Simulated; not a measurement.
All numbers below come from an electronic-structure code, DFT PBE, scalar-relativistic, plane waves, PAW.

Structure of CaSn3:

```xyz
4
Lattice="4.7737 0.0000 0.0000 0.0000 4.7737 0.0000 0.0000 0.0000 4.7737" Properties=species:S:1:pos:R:3 pbc="T T T"
Ca    0.0000    0.0000    0.0000
Sn    0.0000    2.3869    2.3869
Sn    2.3869    0.0000    2.3869
Sn    2.3869    2.3869    0.0000
```

Plane waves to 420 eV, a k mesh through Γ of 10×10×10 on the computed 4-atom cell and Gaussian smearing (0.10 eV); no spin polarisation.

Levels along Γ–X–M–Γ–R–X | R–M, in eV from the Fermi level, sorted by energy at each point. Points in fractions of the primitive reciprocal vectors: Γ (0.000 0.000 0.000), X (0.000 0.500 0.000), M (0.500 0.500 0.000), R (0.500 0.500 0.500).
```csv
point,"k (1/Å, with 2π)",band 24,band 25,band 26,band 27,band 28,band 29,band 30
Γ,0.000,-2.75,-2.75,1.66,2.12,2.12,2.12,2.62
-,0.094,-2.73,-2.56,1.65,1.77,1.80,1.80,2.63
-,0.188,-2.66,-2.12,0.98,1.35,1.35,2.11,2.65
-,0.282,-2.54,-1.61,0.36,0.92,0.92,2.61,2.69
-,0.376,-2.39,-1.10,-0.18,0.52,0.52,2.33,2.73
-,0.470,-2.23,-0.60,-0.59,0.19,0.19,1.75,2.76
-,0.564,-2.10,-0.88,-0.09,-0.05,-0.05,1.18,2.79
X,0.658,-2.05,-0.97,-0.13,-0.13,0.26,0.81,2.80
-,0.752,-1.95,-1.28,-0.29,-0.16,0.77,0.90,2.87
-,0.846,-1.90,-1.71,-0.26,-0.24,1.12,1.48,2.55
-,0.940,-1.72,-1.45,-0.35,-0.10,1.29,2.02,2.10
-,1.034,-1.47,-1.18,-0.45,0.11,1.23,1.45,2.54
-,1.128,-1.17,-0.93,-0.54,0.36,0.89,1.00,2.82
-,1.222,-0.83,-0.71,-0.60,0.39,0.57,0.77,2.92
M,1.316,-0.62,-0.62,-0.62,0.13,0.66,0.66,2.79
-,1.449,-0.99,-0.81,-0.55,0.58,0.67,0.71,2.91
-,1.582,-1.50,-1.26,-0.35,0.70,0.95,1.33,2.34
-,1.715,-1.95,-1.62,-0.02,0.55,1.45,1.50,2.14
-,1.848,-2.30,-1.05,-0.32,0.42,1.34,2.17,2.85
-,1.981,-2.55,-1.41,0.04,0.98,1.56,2.42,2.80
-,2.114,-2.70,-2.33,1.20,1.61,1.88,1.89,2.67
Γ,2.247,-2.75,-2.75,1.66,2.12,2.12,2.12,2.62
-,2.410,-2.31,-2.31,1.10,1.10,1.97,2.24,2.71
-,2.573,-1.32,-1.32,-0.09,-0.09,2.05,2.50,2.58
-,2.735,-1.24,-1.24,0.04,0.04,0.47,2.68,3.13
-,2.898,-2.11,-2.11,-1.06,1.42,1.42,2.65,3.38
-,3.061,-2.79,-2.79,-2.38,2.15,2.75,2.75,3.60
-,3.224,-3.21,-3.21,-3.20,1.46,3.51,3.51,3.83
R,3.387,-3.36,-3.36,-3.36,1.17,3.62,3.62,4.05
-,3.520,-3.33,-3.30,-3.17,1.37,3.55,3.58,3.86
-,3.653,-3.19,-3.13,-2.53,1.87,3.14,3.28,3.39
-,3.786,-2.87,-2.85,-1.51,1.91,2.27,2.89,3.14
-,3.919,-2.46,-2.36,-0.31,0.58,2.02,2.09,3.08
-,4.051,-1.96,-1.67,-0.64,0.75,1.21,1.54,2.47
-,4.184,-1.61,-1.39,-0.85,0.37,0.91,0.95,2.73
X,4.317,-2.05,-0.97,-0.13,-0.13,0.26,0.81,2.80
R,4.317,-3.36,-3.36,-3.36,1.17,3.62,3.62,4.05
-,4.412,-3.40,-3.27,-3.27,1.27,3.58,3.61,3.97
-,4.505,-3.52,-3.01,-3.01,1.55,3.48,3.60,3.68
-,4.599,-3.48,-2.62,-2.62,1.95,3.16,3.16,3.35
-,4.694,-2.81,-2.12,-2.12,2.36,2.49,2.49,2.81
-,4.787,-2.05,-1.54,-1.54,1.75,1.75,1.78,2.64
-,4.881,-1.24,-0.96,-0.96,0.79,1.04,1.04,2.76
M,4.976,-0.62,-0.62,-0.62,0.13,0.66,0.66,2.79
```

Timing: the PBE single point behind this (4 atoms in its input) took 38 s of wall time on one thread (processor not recorded). The program was a development build.
